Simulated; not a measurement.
**HfZn2: enthalpy against pressure**

HfZn2, Fd-3m, a = 7.283 Å. The structure is a COD entry; whether it is the stable form wasn't checked. The program: r2SCAN, PAW, 500 eV, Γ-centred 8×8×8 mesh on 6 atoms, Gaussian smearing 0.10 eV; no spin polarisation. Cell and atoms are relaxed at each pressure, and no other structure is tried, so the rows at high pressure may lie past a change of phase. y is the enthalpy over the state at zero pressure; there V0 = 16.097 Å³/atom. The pressures are the targets, met within 0.06 GPa.

```tsv
P (GPa)	y (eV/atom)
-3.0	-0.3053
0.0	0.0000
3.0	0.2979
8.0	0.7801
15.0	?
30.0	2.7411
60.0	5.1451
```

Q: Fit y = c1 P + c2 P² + c3 P³ to the other rows, say what c1 and c2 mean, and predict the missing value.

A: Least squares on the rows shown. y = 0.10033 P − 0.00035438 P² + 1.8582×10⁻⁶ P³. Since dH/dP = V, c1 is V0: 0.10033 eV/GPa × 160.2 = 16.073 Å³ against 16.097; c2 = −V0/(2B0) gives B0 = 142 GPa, where a Birch–Murnaghan fit to the volumes of the same runs (not shown) gives 122 GPa: a cubic over this range folds the higher terms into c2. At P = 15.0 the fit asked for gives 1.4315 eV/atom. The run gave 1.4299 eV/atom, so the fit is 0.0016 eV/atom too high, 0.029 % of the span of the series, against an rms of 0.0006 eV/atom on the fitted rows. With a term in P⁴ added, a fit to the same known rows predicts 1.4289 eV/atom, a smaller miss on the other side.

The mesh isn't the same in all rows (8×8×8, 10×10×10). Spin–orbit coupling is left out, which can shift energies with elements as heavy as these.

Time and hardware: 7 of the runs behind this (inputs of 6 atoms) took 61 s to 3 min of wall time each (median 91 s), on one thread of Arm Neoverse V1 or Intel Xeon Platinum 8488C (Sapphire Rapids). Among them: r2SCAN cell relaxation, 61 s. Launch command: `dft run input.yaml --threads 1 --pin off --max-ram 2560MiB --backend cpu --events-out ev --progress --plain --runs-dir out`. The hosts were shared, so the times are rough. The program was a development build.
